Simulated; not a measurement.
## InTe: the effect of functional

Crystal: InTe.

```
Te In
1.0
     3.95850    0.00000    0.00000
     0.00000    3.95850    0.00000
     0.00000    0.00000    3.95850
Te In
1 1
Direct
  0.50000 0.50000 0.50000
  0.00000 0.00000 0.00000
```

The cell comes from a database or a generator and needn't be the stable form of this composition.

The cell isn't the ideal one: volume scaled by 1.06.

Alike in all runs:

| Item | Value |
| --- | --- |
| Program | unnamed code |
| Task | single point |
| Potentials or basis | built-in PAW |
| Cutoff | 420 eV (not typed: the program's choice for these potentials) |
| k mesh | 7 × 7 × 7 |
| Occupations | fermi-dirac, width 0.05 eV |
| Spin | no spin polarisation |

```tsv
functional	pressure (GPa)
LDA	-5.3
PBE	-1.8
PBEsol	?
```

Q: What does the run with functional PBEsol give?

A: Pressure -4.3 GPa.

Caveats: the PAW data sets come from PBE, with cores solved anew for the run's functional, which leaves a small shift of forces and pressure (some runs).

Wall times with 2 atoms in the input: PBE single point, 1.7 s; LDA single point, 2.2 s; PBEsol single point, 2.5 s. They ran on 2 threads of Intel Xeon at 2.5 GHz (Skylake/Cascade Lake). This isn't a like-for-like benchmark. The hosts were shared, so the times are rough. The program was a development build.
